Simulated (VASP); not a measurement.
Crystal: Zr2Rh.

```
Rh Zr
1.0
    -3.24800    3.24800    2.80250
     3.24800   -3.24800    2.80250
     3.24800    3.24800   -2.80250
Rh Zr
2 4
Direct
  0.75000 0.75000 0.00000
  0.25000 0.25000 0.00000
  0.83330 0.66670 0.50000
  0.33330 0.83330 0.16660
  0.16670 0.33330 0.50000
  0.66670 0.16670 0.83340
```

```yaml
Program: VASP 6.6.1
Task: single point
Functional: PBE
Potentials_or_basis: VASP PAW PBE potentials, release 64 (Rh_pv, Zr_sv)
Cutoff: 520 eV
k_mesh: 6 × 6 × 6
Occupations: fermi-dirac, width 0.05 eV
Spin: no spin polarisation
```

On this cell: pressure 2.2 GPa; largest force 0.202 eV/Å; band gap on the k mesh none (metal or under the smearing width).

The same run follows on a disturbed copy (atoms moved at random, drawn with an rms of 0.05 Å):

```
Rh Zr
1.0
    -3.24800    3.24800    2.80250
     3.24800   -3.24800    2.80250
     3.24800    3.24800   -2.80250
Rh Zr
2 4
Direct
  0.74735 0.74458 0.99388
  0.24009 0.24119 0.99463
  0.83408 0.65274 0.49837
  0.33598 0.82144 0.16197
  0.16295 0.32934 0.50198
  0.66096 0.16640 0.82578
```

What does the disturbed cell give?

The energy (extrapolated to zero smearing) moves by +3.1 meV/atom; pressure 1.9 GPa; largest force 0.384 eV/Å; band gap on the k mesh none (metal or under the smearing width).

Forces in eV/Å, atoms in the order of the input:
```
Rh   0.080  0.110 -0.097
Rh  -0.039  0.191  0.121
Zr  -0.017 -0.149  0.099
Zr   0.378 -0.068  0.006
Zr  -0.188 -0.162  0.048
Zr  -0.214  0.077 -0.176
```

Stress tensor (GPa, compression positive):
```
 2.04 -0.24  0.03
-0.24  1.82  0.06
 0.03  0.06  1.87
```

Caveats: the cell's inner coordinates are idealised or old, which leaves forces on the atoms.

Timing: of two timed runs behind this (PBE single point; inputs of 6 atoms), the shorter took 2.8 min of wall time and the longer 15 min, on one MPI rank of Intel Xeon Platinum 8375C (Ice Lake). Launch command: `mpirun -np 1 vasp_std > vasp.out`. The hosts were shared, so the times are rough.
